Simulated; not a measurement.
A crystal relaxed with r2SCAN has space group R-3m:H (No. 166) and a = 5.753 Å, c = 27.890 Å.

| atom | site | x | y | z |
| --- | --- | --- | --- | --- |
| K | 6c | 0.6667 | 0.3333 | 0.7220 |
| K | 6c | 0.3333 | 0.6667 | 0.8740 |
| Xx | 3a | 0.0000 | 0.0000 | 0.0000 |
| As | 6c | 0.3333 | 0.6667 | 0.7559 |

r2SCAN gives an indirect gap of 1.09 eV, from F to Γ; the least direct gap is 1.15 eV at Γ. With HSE06 the valence top lies at F and the conduction bottom at Γ, 1.36 eV higher; the smallest vertical gap, at Γ, is 1.43 eV. The PBE gap is indirect, 0.77 eV (F to Γ), below the direct gap of 0.83 eV at Γ. Meshes: r2SCAN 6×6×6, HSE06 4×4×4, PBE 6×6×6.

Task: Which element is Xx?
A. Zn
B. Hg
C. Mg
D. Cd

Result: B. Xx is Hg: a 7-atom cell of K4HgAs2 started from a crystallographic database. K has 3 As at 3.45 Å; K has 4 As at 3.30–3.48 Å; Hg has 2 As at 2.49 Å; As has 1 Hg at 2.49 Å and 7 K at 3.30–3.48 Å.

No spin polarisation and no zero-point or thermal motion.

Spin-orbit coupling is left out; in compounds of Pb, Bi, Tl or Hg it can lower a gap by up to about 1 eV, split its edges or invert the bands.

Timing: 6 timed runs behind this (inputs of 7 atoms) needed 16 s to 1.8 min of wall time each (median 58 s), on 2 threads of AMD EPYC 7R13 (Zen 3), plus one NVIDIA H100 GPU for 2 of the runs. The hosts were shared, so the times are rough. The program was a development build.
